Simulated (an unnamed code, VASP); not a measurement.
**Ga35HN36 (V_Ga-H) in two plane-wave programs**

One calculation is typed for both programs; each brings its own data sets. How far apart do they land? The structure shown is the start of the unnamed-code relaxation below; VASP solves that cell, so the two are compared at the walk's first step.

Main program and level: unnamed code; plane waves, with VASP 6.6.1 beside it; r2SCAN.

**1. Starting point**

The cell holds 72 atoms: 35 Ga, 36 N and 1 H. Its edges and angles: a = 9.550 Å, b = 9.550 Å, c = 10.368 Å, α = 90.0°, β = 90.0°, γ = 120.0°. It derives from GaN (GaN (P6_3mc)). Nearest the centre at fractional (0.444, 0.556, 0.500): H72 at 0.93 Å, N40 at 1.95 Å, N52 at 1.98 Å, N56 at 1.99 Å, N55 at 2.00 Å, Ga14 at 3.15 Å, Ga5 at 3.15 Å, Ga20 at 3.16 Å. The cell carries charge −2.

Coordinates:

```xyz
72
Lattice="9.5498 0.0000 0.0000 -4.7749 8.2704 0.0000 0.0000 0.0000 10.3677" Properties=species:S:1:pos:R:3 pbc="T T T"
Ga    1.5490    0.9280    2.5620
Ga    0.0100    1.7940    5.1570
Ga    1.6290    0.9340    7.8000
Ga   -0.0010    1.7900    0.0093
Ga    0.0430    3.6520    2.5980
Ga   -1.5990    4.5550    5.1500
Ga    0.0070    3.6550    7.8160
Ga   -1.5870    4.5550    0.0253
Ga   -1.5810    6.4770    2.5680
Ga   -3.1660    7.3300    5.2210
Ga   -1.6330    6.4600    7.7630
Ga   -3.1590    7.3260    0.0313
Ga    4.7750    0.8720    2.5690
Ga    3.1550    1.8620    5.1450
Ga    4.8190    0.9420    7.7790
Ga    3.1760    1.7960    0.0223
Ga    3.1840    3.7050    2.5470
Ga    3.2040    3.6330    7.7880
Ga    1.5780    4.6390    0.0153
Ga    1.6280    6.4450    2.6200
Ga   -0.0330    7.3670    5.1450
Ga    1.5740    6.4730    7.7470
Ga   -0.0380    7.3820   10.3510
Ga    7.9660    0.8700    2.5940
Ga    6.3600    1.8440    5.1300
Ga    7.9320    0.8790    7.7570
Ga    6.3370    1.8730   10.3420
Ga    6.3750    3.6340    2.5620
Ga    4.7850    4.5460    5.1870
Ga    6.3260    3.6700    7.8000
Ga    4.7820    4.6390   10.3420
Ga    4.7890    6.4500    2.6320
Ga    3.1740    7.3990    5.1930
Ga    4.8050    6.4670    7.7920
Ga    3.1910    7.3660    0.0423
N     1.5830    0.8750    4.5170
N     0.0160    1.8830    1.9620
N     1.5660    0.8890    9.7550
N     0.0160    1.7980    7.1060
N    -0.0300    3.6850    4.5800
N    -1.5420    4.5900    1.9440
N    -0.0470    3.6830    9.7090
N    -1.6220    4.5830    7.1700
N    -1.6020    6.4790    4.5250
N    -3.1360    7.3360    1.9500
N    -1.5690    6.3880    9.7240
N    -3.1660    7.3870    7.1020
N     4.7500    0.8830    4.5170
N     3.2090    1.8800    1.9560
N     4.8060    0.9110    9.6860
N     3.1540    1.8620    7.1650
N     3.2190    3.6910    4.5100
N     1.5600    4.6150    1.9160
N     3.1680    3.6810    9.6770
N     1.5900    4.6140    7.1780
N     1.5760    6.4730    4.5160
N     0.0450    7.3360    1.9640
N     1.6160    6.4600    9.6900
N    -0.0330    7.3420    7.1690
N     8.0050    0.9240    4.5240
N     6.3750    1.8150    1.9050
N     8.0030    0.9120    9.7450
N     6.3700    1.7880    7.1310
N     6.3570    3.7130    4.5720
N     4.8230    4.5840    1.9550
N     6.3710    3.6900    9.7720
N     4.7640    4.6410    7.1180
N     4.7310    6.4140    4.5540
N     3.2050    7.3130    1.9720
N     4.7360    6.4120    9.7010
N     3.2270    7.3330    7.1160
H     1.6390    5.4730    4.8660
```

**2. The unnamed code: relaxation, r2SCAN**

The unnamed code runs on its PAW soft_1 files.

The two programs are compared at the cell with which this relaxation starts, whose forces are those of its first step.

input.yaml

```yaml
crystal:
  lattice:
    - [3.18327261, 0.0, 0.0]
    - [-1.5916363, 2.75679494, 0.0]
    - [0.0, 0.0, 5.18383173]
  atoms:
    - { symbol: Ga, position: [0.666667, 0.333333, 0.499106] }
    - { symbol: Ga, position: [0.333333, 0.666667, 0.999106] }
    - { symbol: "N", position: [0.666667, 0.333333, 0.875894] }
    - { symbol: "N", position: [0.333333, 0.666667, 0.375894] }
  supercell: [3, 3, 2]
  defects:
    - { vacancy: 33 }
    - { interstitial: { symbol: H, position: [0.496837, 0.660341, 0.470503] } }
total_charge: -2
basis:
  ecutwfc: 500
  xc_grid: 2
hamiltonian:
  xc: r2scan
  pseudopotentials: { kind: paw, paw: { folder: soft_1 } }
kpoints:
  mp_grid: { grid: [1, 1, 1], shift: [0.25, 0.25, 0.25] }
magnetization:
  spin_polarized: true
  initial_magnetization: 2
  spin_locking: { lock_magnetization: hard }
scf:
  occupations: { method: fixed }
  max_iter: 100
output:
  forces: true
  charged_corrections:
    epsilon: [5.83, 5.83, 6.02]
    static_epsilon: [10.1, 10.1, 11.19]
    defect_position: [0.444444, 0.555556, 0.499553]
relax:
  f_tol: 0.02
  max_steps: 60
  random_displacement: { amplitude: 0.05, seed: 828 }
checkpoint:
  write: "../qm2_M2.relax.run"
  compress: false
  write_wavefunctions: true
  write_every: 100000
```

Launch:

```
$ dft run input.yaml --threads 32 --pin off --max-ram 84787MiB --backend cuda --events-out ev --progress --plain --runs-dir out --max-vram 78GiB
```

Numbers of over 12 decimals in the logs are rounded to 6 here.

The program printed:

```text
Warning: This run holds its total moment fixed (magnetization.spin_locking.lock_magnetization: hard) and mixes its density by anderson or broyden (scf.mixing.algorithm, typed or taken by auto). Slabs with a fixed moment have converged under broyden above another state at the same moment, at the default mixing steps and at smaller ones, and under scf.lower_state_search: standard, light or off a state that such a mixer
Engine: dft, aarch64-unknown-linux-gnu
Pseudopotentials: kind: paw
Pseudopotential: Ga, paw, valence charge 13, recommended cutoff 500 eV (meta_gga), soft_1/Ga.paw
Pseudopotential: N, paw, valence charge 5, recommended cutoff 500 eV (meta_gga), soft_1/N.paw
Pseudopotential: H, paw, valence charge 1, recommended cutoff 500 eV (meta_gga), soft_1/H.paw
Functional definition: r2SCAN
  parameter k0 = 0.174
  parameter k1 = 0.065
  parameter a1 = 4.9479
  exchange = r2scan_x(k0 = k0, k1 = k1, a1 = a1)
  correlation = r2scan_c
[...]
Crystal: 72 atoms, lattice volume = 818.845 Å³
Basis set: ecut = 500 eV, 20899 PW (Γ), exchange–correlation on 144×144×160 points (8 copies of the dense FFT grid, shifted against one another)
Bands: 392, of which v1, the nominal top of the filled ones, is band 319 counted from 1 (318 counted from 0)
Symmetry: 1 space group operations
k-points: 1
Non-local potential: Ga, projectors of the file, l = 0: 2, l = 1: 2, l = 2: 3, l = 3: 1
Non-local potential: N, projectors of the file, l = 0: 2, l = 1: 2, l = 2: 1
Non-local potential: H, projectors of the file, l = 0: 2, l = 1: 1
PAW form: soft (Blöchl's): semilocal exchange-correlation on the pseudo side does not see the compensation charge
PAW frozen core: Ga, regenerated for the run's functional (the file was generated under x = pbe(κ = 0.804, μ = 0.219515), c = pbe(β = 0.066725))
PAW frozen core: N, regenerated for the run's functional (the file was generated under x = pbe(κ = 0.804, μ = 0.219515), c = pbe(β = 0.066725))
PAW one-centre angular grid: Ga, 590 points (default); XC on 160 Gauss nodes
PAW one-centre angular grid: N, 302 points (default); XC on 160 Gauss nodes
PAW one-centre angular grid: H, 302 points (default); XC on 160 Gauss nodes
Initial density: superposition of atomic densities (chi_scale 0.1, normalization cell, long waves kept (reshape's long-wave potential 0.27 eV rms))
Starting moments: Σ|m| = 2 μB on 72 of 72 sites
Initial wavefunctions: pseudopotential atomic-orbital guess
[...]
Functional: x = r2scan, c = r2scan; τ floored in thin density (d = 2e-4 eV/Å³)
SCF iter   1: F=—  HF=-146560.365075 eV  |Δ(HF+E_count)|=         —  Δρ=5.50e-2 (↑5.21e-2 ↓5.50e-2)  dr2=8.09e1  dr2_τ=2.58e0  dr2_m=3.79e-1  M=2.000 μB ∫|m|=2.024 μB  Hψ=2066
preconditioner: auto → Resta (q_TF=auto, 2.617 Å⁻¹)  ε∞=4.5  [insulator: Δε(μ)=0.225 eV  Ē_g=17.607 eV  n_scr=236 (ndim 8)  ℏωp=32.8 eV  f_vac=0.000  ε∞_Penn≈4.5]
spin=Collinear: Resta preconditioning applied to the charge; magnetization (m = ρ↑ − ρ↓) channel mixes plain (no charge-response kernel on spin).
SCF iter   2: F=—  HF=-146548.604037 eV  |Δ(HF+E_count)|=    1.18e1  Δρ=3.43e-2 (↑3.43e-2 ↓3.39e-2)  dr2=2.93e1  dr2_τ=1.25e-1  dr2_m=2.80e-2  M=2.000 μB ∫|m|=2.152 μB  Hψ=1477  κ⁻¹=1.0e0(r=1)
[...]
SCF iter  17: F=-146547.385618 eV  HF=-146547.385617 eV  |Δ(HF+E_count)|=   1.06e-5  Δρ=1.14e-5 (↑1.04e-5 ↓1.14e-5)  dr2=1.99e-6  dr2_τ=1.79e-8  dr2_m=8.41e-8  M=2.000 μB ∫|m|=2.206 μB  Hψ=2064
SCF 1 converged in 17 iterations: F = -146547.385618 eV  dr2 = 1.99e-6
  greatest PAW one-centre occupation: 0.995 electrons in one spin orbital (limit 2), on the Ga atom at site 25 (counted from 0), in its partial waves of l = 2
relax step   1: F+E_penalty+E_count = -146547.38561820 eV  Δ(F+E_penalty+E_count) = +0.000e0 eV  max|allowed force component| = 2.080e0 eV/Å  Δτ_max = 0.0000 Å  (17 SCF iters, dr2 threshold 1.00e-5 eV, accepted)
[...]
Starting moments: Σ|m| = 2 μB on 72 of 72 sites; this step starts from the density that it was given
[...]
preconditioner: auto → Resta (q_TF=auto, 2.617 Å⁻¹)  ε∞=4.5  [insulator: Δε(μ)=0.274 eV  Ē_g=17.550 eV  n_scr=236 (ndim 8)  ℏωp=32.8 eV  f_vac=0.009  ε∞_Penn≈4.5]
[...]
SCF 2 converged in 12 iterations: F = -146548.881030 eV  dr2 = 9.81e-6
[...]
SCF 3 converged in 12 iterations: F = -146549.371708 eV  dr2 = 3.62e-6
[...]
SCF 4 converged in 12 iterations: F = -146549.404386 eV  dr2 = 3.10e-6
[...]
SCF 5 converged in 11 iterations: F = -146549.434406 eV  dr2 = 2.31e-6
[...]
SCF 6 converged in 10 iterations: F = -146549.432404 eV  dr2 = 3.23e-6
[...]
SCF 7 converged in 13 iterations: F = -146549.449607 eV  dr2 = 5.72e-8
[...]
SCF 8 converged in 13 iterations: F = -146549.450091 eV  dr2 = 2.37e-8
[...]
SCF 9 converged in 11 iterations: F = -146549.453356 eV  dr2 = 6.50e-8
[...]
SCF 10 converged in 11 iterations: F = -146549.453625 eV  dr2 = 4.21e-9
[...]
iter 1 solved again at ethr=1.00e-12 eV; its pass at ethr=3.10e-3 eV (dr2=4.77e-9 eV) is discarded
SCF iter   1: F=—  HF=-146549.453625 eV  |Δ(HF+E_count)|=         —  Δρ=4.39e-7 (↑4.26e-7 ↓4.39e-7)  dr2=4.22e-9  dr2_τ=4.20e-11  dr2_m=2.58e-11  M=2.000 μB ∫|m|=2.184 μB  Hψ=2814
[...]
SCF iter   2: F=-146549.453625 eV  HF=-146549.453625 eV  |Δ(HF+E_count)|=   4.51e-9  Δρ=3.31e-7 (↑3.21e-7 ↓3.31e-7)  dr2=2.51e-9  dr2_τ=1.99e-11  dr2_m=7.86e-12  M=2.000 μB ∫|m|=2.184 μB  Hψ=1421
SCF 11 converged in 2 iterations: F = -146549.453625 eV  dr2 = 2.51e-9
[...]
NSCF: frozen V_eff on 1 k-points
the band table was solved once a step of the walk had ended and its energy, with any forces and stress, was formed, with the checks that follow a solve (2849 applications of the Hamiltonian). They found nothing against the state; the energy, forces and stress were not computed again (output.eigenvalues in the input reference)
SCF converged after 2 iterations
Stability not checked: this state was not tested for a lower state beside it, because the mixer in use, unlike msr1, does not test its closes by its own steps (another_mixer; see scf.mixing.algorithm and scf.lower_state_search)
Magnetization: 2.0000 μB (320.0000 up, 318.0000 down)
Absolute magnetization: 2.1588 μB (∫|ρ↑−ρ↓|, with the PAW one-centre terms)
Spin contamination: 0.0100 ħ² per cell (⟨S²⟩ above its minimum at these occupations)
Per-site moments (μB) at R_I (Å): [(0.00211324, 0.801294), (0.00196217, 0.774544), (0.017177, 0.800369), (0.016742, 0.801294), (0.00212388, 0.800352), (0.0019183, 0.798105), (0.016446, 0.802036), (0.014428, 0.799298), (0.00196755, 0.7756438
Free energy (F): -146549.453625 eV
Harris-Foulkes:  -146549.453625 eV  (|F-HF|=4.37e-9)
Internal energy: -146549.453625 eV  (E = F + TS)
E sigma→0 (E₀):  -146549.453625 eV
Fermi energy:    11.518803 (↑ 13.004317, ↓ 9.660637) eV
--- Per-component energies (eV) ---
  E_band       = -692.306993
  E_kinetic    = 8588.840335
  E_local      = -51313.734684  (includes V_loc(G=0)·N_el)
  E_nonlocal   = -1818.833577
  E_hartree    = 32219.891834
  E_xc         = -4144.720990
  E_vxc        = -5029.109322  (∫ρ·V_xc dr)
  E_paw        = -75074.697644  (= ΣΔE_a)
  E_vpaw       = -15834.665104  (= ΣTr[D̂ρ^β])
  E_aug_tail   = 0.000790  (compensation charges beyond the density's cutoff)
  E_vtau       = 275.410990  (kinetic-family band-sum trace: ∫τ·v_τ [+ j·A + Jᵃ·Aᵃ] dr)
  E_ewald      = -54982.278069
  E_core_change = -23.921620  (= ΣΔE_core)
  E_smearing   = -0.000000  (= −TS)
  E_closure    = 0.000000  (closes the sum)
  E_deformation_potential = -35.524848  (in the stress; not in F)
  Σ components = -146549.453625   (vs F -146549.453625, Δ=0.00e0)
--- Forces (eV/Å), atoms counted from 1 ---
  atom   1  Ga    -0.00085489     0.00019871    -0.00028524
  atom   2  Ga    -0.00244157     0.00587032     0.00014045
  atom   3  N      0.00099034     0.00164212     0.00066431
  atom   4  N      0.00191462     0.00236371    -0.00036940
  atom   5  Ga    -0.00216428    -0.00113207    -0.00172565
  atom   6  Ga    -0.00105558    -0.00231031     0.00011603
  [... 66 more lines of this table ...]
  max |Σ_I F_I| component: 3.06e-3 eV/Å
--- Charged-cell corrections in eV (Makov–Payne, q = -2.000 e, ε = [10.100, 10.100, 11.190]) ---
  F (periodic)     = -146549.453625  (uncorrected; the corrections below are reported, never added to it)
  E_corr1          = +0.839508  (monopole, q²α_M/2ε̄L, of the cell on which ε is isotropic)
  F Makov-Payne    = -146548.614117  (F + E_corr1; no measured alignment; for a localised charge, not one spread in a band: unchecked)
  no potential alignment in this run, which stands beside a crystal: run the host's input off dft write-host-input, and read the two finished runs by dft place-levels (neither reads a slab, a wire or a sheet, whose cell leaves a vacuum)
--- Band table (eV) ---
  k-point 0 ↑: bands = ["-7.5461", "-7.3631", "-7.2720", "-7.1586", "-7.1012", "-7.0278", "-6.9122", "-6.8614", "-6.8414", "-6.7874", "-6.7635", "-6.7377", "-6.7274", "-6.7118", "-6.6907", "-6.6857", 
  k-point 0 ↓: bands = ["-7.5137", "-7.3338", "-7.2257", "-7.1234", "-7.0674", "-6.9825", "-6.8774", "-6.8252", "-6.8090", "-6.7634", "-6.7321", "-6.7103", "-6.6963", "-6.6843", "-6.6631", "-6.6563", 
--- Relaxed structure (10 steps of the walk, 9 accepted, 0 SCFs on fresh bases) ---
  F+E_penalty+E_count = -146549.45362517 eV   max|allowed force component| = 1.046e-2 eV/Å
  atoms:
    - { symbol: Ga, position: [0.222221, 0.111270, 0.249688] }
    - { symbol: Ga, position: [0.113657, 0.226393, 0.499038] }
    - { symbol: N, position: [0.221913, 0.110729, 0.438003] }
    - { symbol: N, position: [0.110645, 0.220924, 0.186755] }
    - { symbol: Ga, position: [0.222757, 0.111946, 0.749222] }
    - { symbol: Ga, position: [0.111528, 0.223007, 0.999061] }
  [... 66 more lines of this table ...]
```

Wall time 19 s (1 × NVIDIA GB200 (shared by up to 2 runs) with 32 threads of Arm Neoverse V2, shared host); peak memory 2.2 GiB.

In the SCF lines HF is the Harris–Foulkes energy and dr2 the Hartree energy of the density residual, in eV; the loop may stop once dr2 is under the threshold and the program's other checks hold. Hψ counts applications of the Hamiltonian.

[end of part 1 of 2]

[Lines on the potential files, build, host, timing and source positions are cut from VASP's logs without a mark.]

[Logs are printed without paths, hosts, clocks, repeated set-up lines and the standing remarks that a program may print on its own settings, such as how far it seeks lower states.]

[Hosts, paths, dates, database ids (printed as entryN), source tags and the programs' standing remarks are cut or masked in the printed files.]

[VASP runs that did not converge can be left out without a line of their own.]
